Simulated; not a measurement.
The system is MnS.

```
Mn S
1.0
     0.00000    2.60450    2.60450
     2.60450    0.00000    2.60450
     2.60450    2.60450    0.00000
Mn S
1 1
Direct
  0.00000 0.00000 0.00000
  0.50000 0.50000 0.50000
```

| Item | Value |
| --- | --- |
| Program | unnamed code |
| Task | relaxation of cell and atoms |
| Functional | PBEsol |
| Potentials or basis | built-in PAW |
| Cutoff | 420 eV (not typed: the program's choice for these potentials) |
| k mesh | 9 × 9 × 9 |
| Occupations | fermi-dirac, width 0.05 eV |
| Spin | collinear spin, ferromagnetic start |
| Starting moments | [4.0, 0.0] μB |

At the start: volume 17.67 Å³/atom.

Question: How do energy, volume and symmetry change on relaxing?

Answer: It ends after 4 steps and the volume is 14.85 Å³/atom (-16.0 %); space group Fm-3m (No. 225, to 0.05 Å); moment 3.98 μB per cell.

The path:
```csv
step,energy change (eV),largest force (eV/Å),volume (Å³)
1,0.0000,0.0000,35.33
2,-0.0988,0.0000,32.54
3,-0.1399,0.0000,29.69
4,-0.1388,0.0000,29.69
```

Final structure:
```xyz
2
Lattice="0.0000 2.4577 2.4577 2.4577 0.0000 2.4577 2.4577 2.4577 0.0000" Properties=species:S:1:pos:R:3 pbc="T T T"
Mn    0.0000    0.0000    0.0000
S     2.4577    2.4577    2.4577
```

Caveat: the volume moved by over 15 %; the plane-wave basis is chosen anew once the cell has moved, so the energies of steps on either side of that aren't comparable; a cell with one magnetic atom can't hold antiferromagnetic order, which such compounds often take; the PAW data sets come from PBE, with cores solved anew for the run's functional, which leaves a small shift of forces and pressure.

The PBEsol cell relaxation behind this (2 atoms in its input) took 6.2 s on 2 threads of Arm Neoverse V2, with a peak memory of 0.32 GiB. Command: `dft run input.yaml --threads 2 --pin off --max-ram 5632MiB --backend cpu --events-out ev --progress --plain --runs-dir out`. The host was shared, and the program was a development build.
